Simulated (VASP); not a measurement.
# MgO (Imm2) in VASP: single point with PBE

Aim: the single point of MgO with PBE.

Everything below comes from runs of VASP 6.6.1. Logs are shortened: lines on timing, memory, paths and dates and some standing lists are left out, and cuts for length are marked.

**1. The cell of the first run**

Symmetry: Imm2, No. 44, orthorhombic system. The conventional cell has a = 3.531 Å, b = 5.984 Å, c = 3.767 Å, α = 90.00°, β = 90.00°, γ = 90.00°. Mg (site symmetry mm2) is surrounded by 2 O at 2.04 Å. O (site symmetry mm2) has 2 Mg at 2.04 Å as nearest neighbours.

Measurements of this composition are mostly on another form, of space group No. 225.

**2. Single point, PBE (Hg replaced by Mg, lengths x 1.027, strained and moved within the space group)**

File INCAR:

```
SYSTEM = MgO
  PREC = Accurate
  ENCUT = 520
  EDIFF = 1E-6
  ISMEAR = 0
  SIGMA = 0.02
  LREAL = .False.
  LASPH = .True.
  NELM = 100
  ALGO = Normal
  ISIF = 2
  LWAVE = .False.
  LCHARG = .False.
  GGA = PE
  NBANDS = 11
```

File KPOINTS:

```
Automatic mesh
0
Gamma
  10 10 10
  0 0 0
```

File POSCAR:

```
MgO
1.0
   -1.7655808170      2.9919946770      1.8836880883
    1.7655808170     -2.9919946770      1.8836880883
    1.7655808170      2.9919946770     -1.8836880883
Mg O
1 1
Direct
   -0.0283607487     -0.0283607487      0.0000000000
    0.6983607487      0.1983607487      0.5000000000
```

Potentials or basis: VASP PAW PBE potentials, release 64 (Mg, O).

Started as:

```
cat potpaw_PBE.64/Mg/POTCAR potpaw_PBE.64/O/POTCAR > POTCAR
mpirun -np 1 vasp_std > vasp.out
```

OUTCAR:

```text
SYSTEM = MgO
   PREC = Accurate
   ENCUT = 520
   EDIFF = 1E-6
   ISMEAR = 0
   LREAL = .False.
   LASPH = .True.
   NELM = 100
   ISIF = 2
   GGA = PE

 ion  position               nearest neighbor table
   1  0.972  0.972  0.000-   2 2.04   2 2.04
   2  0.698  0.198  0.500-   1 2.04   1 2.04

  LATTYP: Found a body centered orthorhombic cell.
 ALAT       =     3.5311616340
 B/A-ratio  =     1.0668942878
 C/A-ratio  =     1.6946234623

  Lattice vectors:

 A1 = (  -1.7655808170,   2.9919946770,  -1.8836880883)
 A2 = (   1.7655808170,   2.9919946770,   1.8836880883)
 A3 = (   1.7655808170,  -2.9919946770,  -1.8836880883)

Analysis of symmetry for initial positions (statically):
=====================================================================
 Subroutine PRICEL returns:
 Original cell was already a primitive cell.

 Routine SETGRP: Setting up the symmetry group for a
 body centered orthorhombic supercell.

 Subroutine GETGRP returns: Found  4 space group operations
 (whereof  4 operations were pure point group operations)
 out of a pool of  8 trial point group operations.

The static configuration has the point symmetry C_2v.

Analysis of symmetry for dynamics (positions and initial velocities):
=====================================================================
 Subroutine PRICEL returns:
 Original cell was already a primitive cell.

 Routine SETGRP: Setting up the symmetry group for a
 body centered orthorhombic supercell.

 Subroutine GETGRP returns: Found  4 space group operations
 (whereof  4 operations were pure point group operations)
 out of a pool of  8 trial point group operations.

The dynamic configuration has the point symmetry C_2v.

 Subroutine INISYM returns: Found  4 space group operations
 (whereof  4 operations are pure point group operations),
 and found     1 'primitive' translations

----------------------------------------------------------------------------------------

                                     Primitive cell

  volume of cell :      39.8031

  direct lattice vectors                    reciprocal lattice vectors
    -1.765580817  2.991994677  1.883688088     0.000000000  0.167112597  0.265436727
     1.765580817 -2.991994677  1.883688088     0.283192927  0.000000000  0.265436727
     1.765580817  2.991994677 -1.883688088     0.283192927  0.167112597  0.000000000

  length of vectors
     3.951909486  3.951909486  3.951909486     0.313661084  0.388142873  0.328823439

  position of ions in fractional coordinates (direct lattice)
     0.971639251  0.971639251  0.000000000
     0.698360749  0.198360749  0.500000000

  ion indices of the primitive-cell ions
   primitive index   ion index
                 1           1
                 2           2

----------------------------------------------------------------------------------------

 KPOINTS: Automatic mesh

Automatic generation of k-mesh.
 Grid dimensions read from file:
 generate k-points for:   10   10   10

 Generating k-lattice:

  Cartesian coordinates                     Fractional coordinates (reciprocal lattice)
     0.000000000  0.016711260  0.026543673     0.100000000  0.000000000  0.000000000
     0.028319293  0.000000000  0.026543673     0.000000000  0.100000000  0.000000000
     0.028319293  0.016711260  0.000000000     0.000000000  0.000000000  0.100000000

  Length of vectors
     0.031366108  0.038814287  0.032882344

  Shift w.r.t. Gamma in fractional coordinates (k-lattice)
     0.000000000  0.000000000  0.000000000

 Subroutine IBZKPT returns following result:
 ===========================================

 Found    171 irreducible k-points:

 Following reciprocal coordinates:
            Coordinates               Weight
  0.000000  0.000000  0.000000      1.000000
  0.100000  0.000000 -0.000000      4.000000
  0.200000  0.000000 -0.000000      4.000000
  0.300000  0.000000 -0.000000      4.000000
  0.400000  0.000000 -0.000000      4.000000
  0.500000  0.000000  0.000000      2.000000
[... 16 lines left out ...]
 -0.400000  0.200000  0.000000      8.000000
 -0.300000  0.200000  0.000000      8.000000
 [... further k-points ...]
   k-points           NKPTS =    171   k-points in BZ     NKDIM =    171   number of bands    NBANDS=     11
   number of dos      NEDOS =    301   number of ions     NIONS =      2
   total plane-waves  NPLWV =  27000
   dimension x,y,z NGX =    30 NGY =   30 NGZ =   30
   dimension x,y,z NGXF=    60 NGYF=   60 NGZF=   60
   ions per type =               1   1
   NGX,Y,Z   is equivalent  to a cutoff of  12.62, 12.62, 12.62 a.u.
   NGXF,Y,Z  is equivalent  to a cutoff of  25.24, 25.24, 25.24 a.u.
 SYSTEM =  MgO
   PREC   = accura    normal or accurate (medium, high low for compatibility)
   ISTART =      0    job   : 0-new  1-cont  2-samecut
   ICHARG =      2    charge: 1-file 2-atom 10-const
   ISPIN  =      1    spin polarized calculation?
   LNONCOLLINEAR =      F non collinear calculations
   LSORBIT =      F    spin-orbit coupling
   LASPH  =      T    aspherical Exc in radial PAW
   ENCUT  =  520.0 eV  38.22 Ry    6.18 a.u.   7.35  7.35  7.35*2*pi/ulx,y,z
   NELM   =    100;   NELMIN=  2; NELMDL= -5     # of ELM steps
   EDIFF  = 0.1E-05   stopping-criterion for ELM
   LREAL  =      F    real-space projection
   EDIFFG = 0.1E-04   stopping-criterion for IOM
   NSW    =      0    number of steps for IOM
   IBRION =     -1    ionic relax: 0-MD 1-quasi-New 2-CG
   NFREE  =      0    steps in history (QN), initial steepest desc. (CG)
   ISIF   =      2    stress and relaxation
   ISYM   =      2    0-nonsym 1-usesym 2-fastsym
   POTIM  = 0.5000    time-step for ionic-motion
   TEBEG  =    0.0;   TEEND  =   0.0 temperature during run
   PSTRESS=    0.0 pullay stress
   NELECT =       8.0000    total number of electrons
   NUPDOWN=      -1.0000    fix difference up-down
   EMIN   =  10.00;   EMAX   =-10.00  energy-range for DOS
   EFERMI =   0.00;   METHOD = LEGACY
   ISMEAR =     0;   SIGMA  =   0.02  broadening in eV -4-tet -1-fermi 0-gaus
   EFERMI_NEDOS =   21; number of points for ismear=-14 and -15
   IALGO  =     38    algorithm
   IMIX   =      4    mixing-type and parameters
     AMIX     =   0.40;   BMIX     =  1.00
     AMIX_MAG =   1.60;   BMIX_MAG =  1.00
  volume/ion in A,a.u.               =      19.90       134.30
  Fermi-wavevector in a.u.,A,eV,Ry     =   0.958957  1.812166 12.511891  0.919598
  Thomas-Fermi vector in A             =   2.088110
   LORBIT       =      0    0 simple, 1 ext, 2 COOP (PROOUT), +10 PAW based schemes
   GGA     = PE    functional components
   LHFCALC =     F    Hartree Fock is set to
   AEXX    =    0.0000 exact exchange contribution
   IVDW    =     0    specifies the selected vdW correction
   LEPSILON=     F    determine dielectric tensor
   LRPA    =     F    only Hartree local field effects (RPA)
 non-spin polarized calculation
 Gauss-broadening in eV      SIGMA  =   0.02
  energy-cutoff  :      520.00
  volume of cell :       39.80
 maximum number of plane-waves:      1084
 NGX is ok and might be reduce to    30
   NGX = 15   NGY = 15   NGZ = 15

 number of electron       8.0000001 magnetization

 Free energy of the ion-electron system (eV)
  ---------------------------------------------------
  ext. energy  EPLUGINS =         0.00000000
  ---------------------------------------------------
  free energy    TOTEN  =        -9.69980207 eV

  energy without entropy =       -9.69980207  energy(sigma->0) =       -9.69980207

 E-fermi :  -0.6217     XC(G=0):  -7.7775

 val. band max:       -0.7935150629   @ k =   0.0000   0.0000   0.0000
 cond. band min:      -0.1310176547   @ k =   0.0000   0.0000   0.0000
 fundamental gap:      0.6624974082
 Fermi energy:        -0.6217316644

 k-point     1 :       0.0000    0.0000    0.0000
  band No.  band energies     occupation
      1     -16.0694      2.00000
      2      -1.5006      2.00000
      3      -1.0662      2.00000
      4      -0.7935      2.00000
      5      -0.1310      0.00000
      6      10.4638      0.00000
      7      10.6490      0.00000
      8      11.8985      0.00000
      9      12.0335      0.00000
     10      12.4567      0.00000
     11      13.4246      0.00000

 k-point     2 :       0.1000    0.0000   -0.0000
  band No.  band energies     occupation
      1     -16.0540      2.00000
      2      -1.5060      2.00000
      3      -1.4743      2.00000
      4      -0.8759      2.00000
      5       0.4328      0.00000
      6       9.3800      0.00000
      7      10.4735      0.00000
      8      11.8484      0.00000
      9      12.0497      0.00000
     10      12.9038      0.00000
     11      13.7161      0.00000

 k-point     3 :       0.2000    0.0000   -0.0000
  band No.  band energies     occupation
      1     -16.0131      2.00000
      2      -2.0746      2.00000
      3      -1.5199      2.00000
      4      -0.9484      2.00000
      5       1.3318      0.00000
      6       7.8540      0.00000
      7      10.0653      0.00000
      8      11.6822      0.00000
      9      11.9217      0.00000
     10      13.5965      0.00000
     11      13.7488      0.00000

 k-point     4 :       0.3000    0.0000   -0.0000
  band No.  band energies     occupation
      1     -15.9617      2.00000
      2      -2.5545      2.00000
      3      -1.5367      2.00000
      4      -1.0262      2.00000
      5       2.2833      0.00000
      6       6.5036      0.00000
      7       9.6406      0.00000
      8      11.5695      0.00000
      9      11.5756      0.00000
     10      14.0694      0.00000
     11      14.2782      0.00000

 k-point     5 :       0.4000    0.0000   -0.0000
  band No.  band energies     occupation
      1     -15.9198      2.00000
      2      -2.8590      2.00000
      3      -1.5499      2.00000
      4      -1.0865      2.00000
      5       3.2236      0.00000
      6       5.3667      0.00000
      7       9.3406      0.00000
      8      11.2708      0.00000
      9      11.4733      0.00000
     10      14.5275      0.00000
     11      15.0268      0.00000
[... 211 lines left out ...]
 k-point    21 :       0.4000    0.2000   -0.0000
  band No.  band energies     occupation
      1     -15.8611      2.00000
      2      -2.6284      2.00000
      3      -2.0617      2.00000
      4      -1.2074      2.00000
      5       4.3445      0.00000
      6       5.0016      0.00000
      7       7.9691      0.00000
      8      10.0935      0.00000
      9      12.0478      0.00000
     10      14.0470      0.00000
     11      16.3914      0.00000

 k-point    22 :       0.5000    0.2000    0.0000
  band No.  band energies     occupation
      1     -15.8859      2.00000
      2      -2.5705      2.00000
      3      -1.9761      2.00000
      4      -1.1529      2.00000
      5       3.4699      0.00000
      6       6.0072      0.00000
      7       7.9189      0.00000
      8      10.2736      0.00000
      9      12.4255      0.00000
     10      13.6408      0.00000
     11      15.9072      0.00000

 k-point    23 :      -0.4000    0.2000    0.0000
  band No.  band energies     occupation
      1     -15.9260      2.00000
      2      -2.5297      2.00000
      3      -1.7086      2.00000
      4      -1.0767      2.00000
      5       2.5999      0.00000
      6       7.1738      0.00000
      7       7.9906      0.00000
      8      10.6202      0.00000
      9      12.3757      0.00000
     10      13.4110      0.00000
     11      15.0718      0.00000

 k-point    24 :      -0.3000    0.2000    0.0000
  band No.  band energies     occupation
      1     -15.9658      2.00000
      2      -2.4764      2.00000
      3      -1.3489      2.00000
      4      -1.0212      2.00000
      5       1.8225      0.00000
      6       7.9780      0.00000
      7       8.7157      0.00000
      8      10.9763      0.00000
      9      12.2788      0.00000
     10      12.8036      0.00000
     11      14.4772      0.00000

 [... further k-points ...]

------------------------ aborting loop because EDIFF is reached ----------------------------------------

  FORCE on cell =-STRESS in cart. coord.  units (eV):
  Direction    XX          YY          ZZ          XY          YZ          ZX
  --------------------------------------------------------------------------------------
  -------------------------------------------------------------------------------------
  Total       -5.1352926     -3.2226040     -3.4650895      0.0000000      0.0000000      0.0000000
  in kB     -206.7085172   -129.7179646   -139.4786206      0.0000000      0.0000000      0.0000000
  external PRESSURE =    -158.6350341 kB  Pullay stress =       0.0000000 kB

 VOLUME and BASIS-vectors are now :
 -----------------------------------------------------------------------------
  energy-cutoff  :      520.00
  volume of cell :       39.80
      direct lattice vectors                 reciprocal lattice vectors
    -1.765580817  2.991994677  1.883688088     0.000000000  0.167112597  0.265436727
     1.765580817 -2.991994677  1.883688088     0.283192927  0.000000000  0.265436727
     1.765580817  2.991994677 -1.883688088     0.283192927  0.167112597  0.000000000

 POSITION                                       TOTAL-FORCE (eV/Angst)
 -----------------------------------------------------------------------------------
      0.00000      0.00000      3.66053        -0.000000      0.000000     -0.762972
      0.00000      2.99199      0.74730         0.000000     -0.000000      0.762972
 -----------------------------------------------------------------------------------
    total drift:                               -0.000001     -0.000000     -0.000008

  FREE ENERGIE OF THE ION-ELECTRON SYSTEM (eV)
  ---------------------------------------------------
  free  energy   TOTEN  =        -9.6998020671 eV

  energy  without entropy=       -9.6998020671  energy(sigma->0) =       -9.69980207
```

Wall time 34 s (1 thread of Intel Xeon 6975P-C (Granite Rapids), shared host); peak memory 0.22 GiB.

Results:

```yaml
Free_energy: -9.6998 eV
Pressure: -15.9 GPa
Largest_force: 0.763 eV/Å
Band_gap_on_the_k_mesh: 0.66 eV, direct
```

Forces in eV/Å, atoms in the order of the input:
```
Mg   0.000  0.000 -0.763
O    0.000  0.000  0.763
```

Stress tensor (GPa, compression positive):
```
-20.67   0.00   0.00
  0.00 -12.97   0.00
  0.00   0.00 -13.95
```

Caveat: so large a pressure means that the cell lies far from this level's equilibrium, or that cutoff or potentials fall short.
